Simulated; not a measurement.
# RbCl (Pm-3m): notebook, part 2 of 2

Earlier steps stand in the parts before.

### 3 Elastic constants, RPBE-LYP, collinear spin, ferromagnetic start

Contents of input.yaml:

```yaml
crystal:
  lattice: { a: 3.93597051, b: 3.93597051, c: 3.93597051, alpha: 90.0, beta: 90.0, gamma: 90.0 }
  space_group: 221
  setting: { hermann_mauguin: Pm-3m }
  reduce_to_primitive: true
  atoms:
    - { symbol: Rb, position: [0.0, 0.0, 0.0], spin: 0.5 }
    - { symbol: Cl, position: [0.5, 0.5, 0.5] }
kpoints:
  mp_grid: { grid: [5, 5, 5] }
scf:
  occupations: { method: fermi_dirac, width: 0.05 }
hamiltonian:
  xc: { exchange: rpbe, correlation: lyp }
  pseudopotentials:
    kind: all_electron
    lapw: { basis_error: 0.001 }
    dirac_shells: { Cl: ["2p"], Rb: ["3p"] }
magnetization:
  spin_polarized: true
output:
  forces: true
  stress: true
elastic:
  mode: relaxed_ion
  stencil: two_point
```

Potentials or basis: all-electron LAPW, inner shells corrected to Dirac's equation.

Launch:

```console
$ dft run input.yaml --threads 1 --pin off --max-ram 2560MiB --backend cpu --events-out ev --progress --plain --runs-dir out
```

Run time: 38 s. Hardware: 1 thread of Intel Xeon Platinum 8259CL at 2.50GHz (Skylake/Cascade Lake), shared host; peak memory 0.36 GiB.

Results (log left out):

```yaml
Free_energy: -93702.7173 eV
Pressure: 3.7 GPa
Band_gap_on_the_k_mesh: 5.24 eV, indirect (least direct gap 5.29 eV)
Net_moment: 0.00 μB per cell
Absolute_moment: 0.00 μB per cell
Elastic_constants_C11_C12_C44: 53, 16, 10 GPa
Voigt_bulk_modulus: 28 GPa
```

Levels at points of the mesh, in eV from the valence-band top:
Spin up:
```tsv
k point	band 16	band 17	band 18	band 19	band 20	band 21	band 22	band 23
(0.00, 0.00, 0.00)	-8.52	-0.05	-0.05	-0.05	5.24	6.43	6.43	10.96
```
Spin down:
```tsv
k point	band 17	band 18	band 19	band 20	band 21	band 22
(0.00, 0.00, 0.00)	-0.05	-0.05	-0.05	5.24	6.43	6.43
```

Elastic tensor in Voigt notation (GPa, in the Cartesian axes of the cell as first typed):
```
53 16 16  0  0  0
16 53 16  0  0  0
16 16 53  0  0  0
 0  0  0 10  0  0
 0  0  0  0 10  0
 0  0  0  0  0 10
```

Caveat: the cell is more than 3 GPa from zero pressure, which shifts response properties; the program listed the state as in doubt; an odd mesh through Γ misses points on the zone boundary, where band edges often lie.

### 4 Single point, PBE, 28.66 Å³/atom (volume scaled by 0.94)

Contents of input.yaml:

```yaml
crystal:
  lattice:
    - [3.8556220359, 0.0, 0.0]
    - [0.0, 3.8556220359, 0.0]
    - [0.0, 0.0, 3.8556220359]
  atoms:
    - { symbol: Rb, position: [0.0, 0.0, 0.0] }
    - { symbol: Cl, position: [0.5, 0.5, 0.5] }
kpoints:
  mp_grid: { grid: [7, 7, 7] }
scf:
  occupations: { method: fermi_dirac, width: 0.05 }
hamiltonian:
  xc: pbe
  pseudopotentials: { kind: all_electron, lapw: { basis_error: 0.0005 } }
output:
  forces: true
  stress: true
  eigenvalues: true
```

Potentials or basis: all-electron LAPW, scalar-relativistic.

Launch:

```console
$ dft run input.yaml --threads 1 --pin off --max-ram 2560MiB --backend cpu --events-out ev --progress --plain --runs-dir out
```

Output:

```text
Warning: RAYON_NUM_THREADS=1 ignored (pool sized by the plan → 1); use --threads N
LAPW: plane waves up to 5.972 Å⁻¹, error target 5.0e-4 eV per atom; small_component_spin mean_spin; Cl in spheres of 1.650 Å, 13 of its electrons in bands, Dirac shells []; Rb in spheres of 1.690 Å, 25 of its electrons in bands, Dirac shells [] (how accurate: hamiltonian.pseudopotentials.lapw.basis_error, Limitations)
Engine: dft, x86_64-unknown-linux-gnu
Pseudopotentials: kind: all_electron
Pseudopotential: Rb, LAPW, valence charge 25, lapw/all_electron/scalar/gaussian/Rb, Koelling and Harmon's equation, gaussian nucleus
Pseudopotential: Cl, LAPW, valence charge 13, lapw/all_electron/scalar/gaussian/Cl, Koelling and Harmon's equation, gaussian nucleus
Functional definition: PBE
  parameter kappa = 0.804
  parameter beta = 0.06672455060314922
  exchange = pbe_x(kappa = kappa, mu = beta*pi^2/3)
  correlation = pbe_c(beta = beta)
Crystal: 2 atoms, lattice volume = 57.317 Å³
Basis set: ecut = 135.90111098789063 eV, 203 PW (Γ), exchange–correlation at level 2
Bands: 23, of which v1, the nominal top of the filled ones, is band 19 counted from 1 (18 counted from 0)
Symmetry: 48 space group operations
Space group: Pm-3m (ITA 221), of the structure as read, at distance tolerance 3.9e-5 Å
k-points: 20 of 343
[... 18 lines left out ...]
SCF converged after 8 iterations
Free energy (F): -93684.396289 eV
Harris-Foulkes:  -93684.396289 eV  (|F-HF|=1.71e-8)
Internal energy: -93684.396289 eV  (E = F + TS)
E sigma→0 (E₀):  -93684.396289 eV
Fermi energy:    7.040907 eV
--- Per-component energies (eV) ---
  E_band       = -3323.831154
  E_kinetic    = 96032.184966
  E_xc         = -3513.991989
  E_electrostatic = -186202.589267  (all electrons and nuclei)
  E_smearing   = -0.000000  (= −TS)
  E_closure    = 0.000000  (closes the sum)
  E_atoms      = -93677.926315  (free atoms, spherical and without spin; not in F)
  Σ components = -93684.396289   (vs F -93684.396289, Δ=0.00e0)
  Basis errors (estimates in eV, not in F): energy 1.9e-4 per atom: plane waves 1.7e-4 (8.4e-5 summed), levels above the bands 6.9e-61, relativity 2.9e-8, radial functions 2.1e-5, core shells 5.6e-7; eigenvalues (radial functions only) 8.6e-6; not estimated: angular momenta, meshes, grids; target (lapw.basis_error) 5.0e-4; muffin-tin radii Cl 1.650 Å, Rb 1.690 Å
--- Forces (eV/Å), atoms counted from 1 ---
  atom   1  Rb     0.00000000    -0.00000000     0.00000000
  atom   2  Cl    -0.00000000     0.00000000     0.00000000
  max |Σ_I F_I| component: 1.00e-30 eV/Å
--- Stress (GPa, compression-positive) ---
        2.426679       0.000000       0.000000
        0.000000       2.426679       0.000000
        0.000000       0.000000       2.426679
  P = ⅓ Tr σ = 2.4267 GPa (24.267 kbar)
--- Band table (eV; the first three rows and the last of 20) ---
  k-point 0: bands = ["-212.8421", "-212.8421", "-212.8421", "-177.8983", "-177.8983", "-177.8983", "-92.0077", "-92.0077", "-92.0068", "-92.0068", "-92.0068", "-20.1101", "-8.1482", "-4.0005", "-4.0005", "-4.0005", "4.2534", "4.2534", "4.2534", "9.6015", "10.5243", "10.5243", "15.4947"]
  k-point 1: bands = ["-212.8421", "-212.8421", "-212.8421", "-177.8983", "-177.8983", "-177.8983", "-92.0077", "-92.0077", "-92.0068", "-92.0068", "-92.0068", "-20.1014", "-8.1551", "-4.0512", "-3.9843", "-3.9843", "3.8853", "4.2271", "4.2271", "10.1217", "10.6968", "11.0201", "15.3684"]
  k-point 2: bands = ["-212.8421", "-212.8421", "-212.8421", "-177.8983", "-177.8983", "-177.8983", "-92.0077", "-92.0077", "-92.0068", "-92.0068", "-92.0068", "-20.0817", "-8.1739", "-4.1510", "-3.9474", "-3.9474", "3.2040", "4.1662", "4.1662", "11.1883", "11.3097", "12.1742", "15.2212"]
  k-point 19: bands = ["-212.8421", "-212.8421", "-212.8421", "-177.8983", "-177.8983", "-177.8983", "-92.0077", "-92.0077", "-92.0068", "-92.0068", "-92.0068", "-19.9885", "-7.8107", "-4.3764", "-4.3642", "-4.3642", "3.0502", "3.0502", "3.1329", "13.3767", "13.9019", "13.9019", "14.5941"]
```

It took 3.1 s on 1 thread of AMD EPYC 7R13 (Zen 3), shared host; peak memory 0.28 GiB.

Results:

* Free energy: -93684.3963 eV
* Pressure: 2.4 GPa
* Band gap on the k mesh: 5.29 eV, indirect (least direct gap 5.35 eV)

Caveat: an odd mesh through Γ misses points on the zone boundary, where band edges often lie.

### 5 Single point, PBE, 29.27 Å³/atom (volume scaled by 0.96)

Edit input.yaml of step 4 so:

```diff
@@ -2,5 +2,5 @@
   lattice:
-    - [3.8556220359, 0.0, 0.0]
-    - [0.0, 3.8556220359, 0.0]
-    - [0.0, 0.0, 3.8556220359]
+    - [3.8827751984, 0.0, 0.0]
+    - [0.0, 3.8827751984, 0.0]
+    - [0.0, 0.0, 3.8827751984]
   atoms:
```

Launch:

```console
$ dft run input.yaml --threads 1 --pin off --max-ram 2560MiB --backend cpu --events-out ev --progress --plain --runs-dir out
```

Wall time 3 s (1 thread of AMD EPYC 7R13 (Zen 3), shared host); peak memory 0.28 GiB.

It converged, with:

```
Free energy            : -93684.4126 eV
Pressure               : 1.9 GPa
Band gap on the k mesh : 5.18 eV, indirect (least direct gap 5.25 eV)
```

Caveat: an odd mesh through Γ misses points on the zone boundary, where band edges often lie.

### 6 Single point, PBE, 29.88 Å³/atom (volume scaled by 0.98)

Edit input.yaml of step 5 so:

```diff
@@ -2,5 +2,5 @@
   lattice:
-    - [3.8827751984, 0.0, 0.0]
-    - [0.0, 3.8827751984, 0.0]
-    - [0.0, 0.0, 3.8827751984]
+    - [3.9095538046, 0.0, 0.0]
+    - [0.0, 3.9095538046, 0.0]
+    - [0.0, 0.0, 3.9095538046]
   atoms:
```

Potentials or basis: all-electron LAPW, scalar-relativistic.

Launch:

```console
$ dft run input.yaml --threads 1 --pin off --max-ram 2560MiB --backend cpu --events-out ev --progress --plain --runs-dir out
```

Wall time 3 s (1 thread of AMD EPYC 7R13 (Zen 3), shared host); peak memory 0.28 GiB.

Results (log left out):

* Free energy: -93684.4249 eV
* Pressure: 1.4 GPa
* Band gap on the k mesh: 5.08 eV, indirect (least direct gap 5.15 eV)

Caveat: an odd mesh through Γ misses points on the zone boundary, where band edges often lie.

### 7 Single point, PBE, 30.49 Å³/atom

Edit input.yaml of step 6 so:

```diff
@@ -2,5 +2,5 @@
   lattice:
-    - [3.9095538046, 0.0, 0.0]
-    - [0.0, 3.9095538046, 0.0]
-    - [0.0, 0.0, 3.9095538046]
+    - [3.93597051, 0.0, 0.0]
+    - [0.0, 3.93597051, 0.0]
+    - [0.0, 0.0, 3.93597051]
   atoms:
```

Launch:

```console
$ dft run input.yaml --threads 1 --pin off --max-ram 2560MiB --backend cpu --events-out ev --progress --plain --runs-dir out
```

Run time: 3 s. Hardware: 1 thread of AMD EPYC 7R13 (Zen 3), shared host; peak memory 0.28 GiB.

The run converged. Its results:

```yaml
Free_energy: -93684.4336 eV
Pressure: 0.9 GPa
Band_gap_on_the_k_mesh: 4.99 eV, indirect (least direct gap 5.06 eV)
```

Caveat: an odd mesh through Γ misses points on the zone boundary, where band edges often lie.

### 8 Single point, PBE, 31.10 Å³/atom (volume scaled by 1.02)

Edit input.yaml of step 7 so:

```diff
@@ -2,5 +2,5 @@
   lattice:
-    - [3.93597051, 0.0, 0.0]
-    - [0.0, 3.93597051, 0.0]
-    - [0.0, 0.0, 3.93597051]
+    - [3.9620372995, 0.0, 0.0]
+    - [0.0, 3.9620372995, 0.0]
+    - [0.0, 0.0, 3.9620372995]
   atoms:
```

Launch:

```console
$ dft run input.yaml --threads 1 --pin off --max-ram 2560MiB --backend cpu --events-out ev --progress --plain --runs-dir out
```

Wall time 3.1 s (1 thread of AMD EPYC 7R13 (Zen 3), shared host); peak memory 0.28 GiB.

Results (log left out):

```yaml
Free_energy: -93684.4391 eV
Pressure: 0.5 GPa
Band_gap_on_the_k_mesh: 4.90 eV, indirect (least direct gap 4.98 eV)
```

Caveat: an odd mesh through Γ misses points on the zone boundary, where band edges often lie.

### 9 Single point, PBE, 31.71 Å³/atom (volume scaled by 1.04)

Edit input.yaml of step 8 so:

```diff
@@ -2,5 +2,5 @@
   lattice:
-    - [3.9620372995, 0.0, 0.0]
-    - [0.0, 3.9620372995, 0.0]
-    - [0.0, 0.0, 3.9620372995]
+    - [3.9877655354, 0.0, 0.0]
+    - [0.0, 3.9877655354, 0.0]
+    - [0.0, 0.0, 3.9877655354]
   atoms:
```

Potentials or basis: all-electron LAPW, scalar-relativistic.

Launch:

```console
$ dft run input.yaml --threads 1 --pin off --max-ram 2560MiB --backend cpu --events-out ev --progress --plain --runs-dir out
```

Wall time 3 s (1 thread of AMD EPYC 7R13 (Zen 3), shared host); peak memory 0.28 GiB.

The run converged. Its results:

```yaml
Free_energy: -93684.4418 eV
Pressure: 0.2 GPa
Band_gap_on_the_k_mesh: 4.82 eV, indirect (least direct gap 4.89 eV)
```

Caveat: an odd mesh through Γ misses points on the zone boundary, where band edges often lie.

### 10 Single point, PBE, 32.32 Å³/atom (volume scaled by 1.06)

Edit input.yaml of step 9 so:

```diff
@@ -2,5 +2,5 @@
   lattice:
-    - [3.9877655354, 0.0, 0.0]
-    - [0.0, 3.9877655354, 0.0]
-    - [0.0, 0.0, 3.9877655354]
+    - [4.0131660007, 0.0, 0.0]
+    - [0.0, 4.0131660007, 0.0]
+    - [0.0, 0.0, 4.0131660007]
   atoms:
```

Launch:

```console
$ dft run input.yaml --threads 1 --pin off --max-ram 2560MiB --backend cpu --events-out ev --progress --plain --runs-dir out
```

Run time: 3.1 s. Hardware: 1 thread of AMD EPYC 7R13 (Zen 3), shared host; peak memory 0.28 GiB.

It converged, with:

* Free energy: -93684.4420 eV
* Pressure: -0.1 GPa
* Band gap on the k mesh: 4.74 eV, indirect (least direct gap 4.82 eV)

Caveat: an odd mesh through Γ misses points on the zone boundary, where band edges often lie.

### 11 For comparison

An earlier run on the cell as given: functional PBE; potentials or basis all-electron LAPW, scalar-relativistic; cutoff 121 eV (chosen from the basis error); basis error allowed 0.001 eV/atom; k mesh 7 × 7 × 7; occupations fermi-dirac, width 0.05 eV; no spin polarisation.

* Pressure: 0.9 GPa
* Band gap on the k mesh: 4.99 eV, indirect (least direct gap 5.06 eV)
* Loewdin charges: Rb +0.78; Cl -0.72 e

### 12 The runs side by side

| task | level | potentials or basis | spin | cell | k mesh | cutoff (eV) | gap on the mesh (eV) | pressure (GPa) | moment (μB) |
| --- | --- | --- | --- | --- | --- | --- | --- | --- | --- |
| density of states | Slater exchange only | all-electron LAPW, scalar-relativistic | collinear, ferromagnetic start | atoms moved at random, drawn with an rms of 0.05 Å | 7 × 7 × 7 | 122 | 4.35 | -0.7 | 0.00 |
| elastic constants | RPBE-LYP | all-electron LAPW, inner shells corrected to Dirac's equation | collinear, ferromagnetic start | as given | 5 × 5 × 5 | 126 | 5.24 | 3.7 | 0.00 |
| single point | PBE | all-electron LAPW, scalar-relativistic | off | as given | 7 × 7 × 7 | 121 | 4.99 | 0.9 | - |

Alike in all rows: smearing fermi-dirac 0.05 eV; basis error allowed 0.001 eV/atom.

Caveats: an odd mesh through Γ misses points on the zone boundary, where band edges often lie; the starting moments weren't kept (some runs); the cell is more than 3 GPa from zero pressure, which shifts response properties (some runs); the program listed the state as in doubt (some runs).

Compare energies only between runs with the same functional and basis.
